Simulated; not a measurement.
Input of a run:

File input.yaml:

```yaml
crystal:
  lattice:
    - [5.1245, 0.0, 0.0]
    - [-2.56225, 4.4379471817, 0.0]
    - [0.0, 0.0, 4.1125]
  atoms:
    - { symbol: Mo, position: [0.6666666667, 0.3333333333, 0.75], spin: 1.0 }
    - { symbol: Mo, position: [0.3333333333, 0.6666666667, 0.25], spin: 1.0 }
    - { symbol: Co, position: [0.6745999999, 0.8372999999, 0.75], spin: 2.0 }
    - { symbol: Co, position: [0.8372999999, 0.1627000001, 0.25], spin: 2.0 }
    - { symbol: Co, position: [0.1627000001, 0.3254000001, 0.75], spin: 2.0 }
    - { symbol: Co, position: [0.3254000001, 0.1627000001, 0.25], spin: 2.0 }
    - { symbol: Co, position: [0.1627000001, 0.8372999999, 0.75], spin: 2.0 }
    - { symbol: Co, position: [0.8372999999, 0.6745999999, 0.25], spin: 2.0 }
hamiltonian:
  xc: r2scan
  pseudopotentials: { kind: paw }
magnetization:
  spin_polarized: true
kpoints:
  mp_grid: { grid: [6, 6, 7] }
scf:
  occupations: { method: fermi_dirac, width: 0.05 }
output:
  forces: true
  stress: true
  eigenvalues: true
relax:
  f_tol: 0.01
  max_steps: 40
  cell: { stress_tol: 0.05 }
```

Potentials or basis: built-in PAW.

Run with:

```console
$ dft run input.yaml --threads 4 --pin off --max-ram 11264MiB --backend cpu --events-out ev --progress --plain --runs-dir out
```

Question: Estimate the relaxed volume.

Answer: 11.33 Å³/atom.

Question: Predict the relaxed cell.

Answer: a = 5.047 Å, b = 5.047 Å, c = 4.110 Å, α = 90.00°, β = 90.00°, γ = 120.00°.

Question: Estimate the site moments.

Answer: Mo -0.28; Co +0.82 μB.

Question: Estimate the space group after relaxing (to 0.05 Å).

Answer: P6_3/mmc (No. 194).

The path:
```tsv
step	energy change (eV)	largest force (eV/Å)	volume (Å³)
1	0.0000	0.0836	93.53
2	-0.0872	0.0542	90.97
3	-0.0889	0.0342	90.69
4	-0.0892	0.0065	90.67
5	-0.0892	0.0000	90.67
6	-0.0873	0.0001	90.67
```

Caveat: the magnetic or orbital state may not be the lowest; the plane-wave basis is chosen anew once the cell has moved, so the energies of steps on either side of that aren't comparable; the PAW data sets come from PBE, with cores solved anew for the run's functional, which leaves a small shift of forces and pressure; the starting moments weren't kept.

The r2SCAN cell relaxation behind this (8 atoms in its input) took 6.6 min (wall time) on 4 threads of Intel Xeon at 2.5 GHz (Skylake/Cascade Lake), with a peak memory of 1.1 GiB. The host was shared with other jobs. The program was a development build.
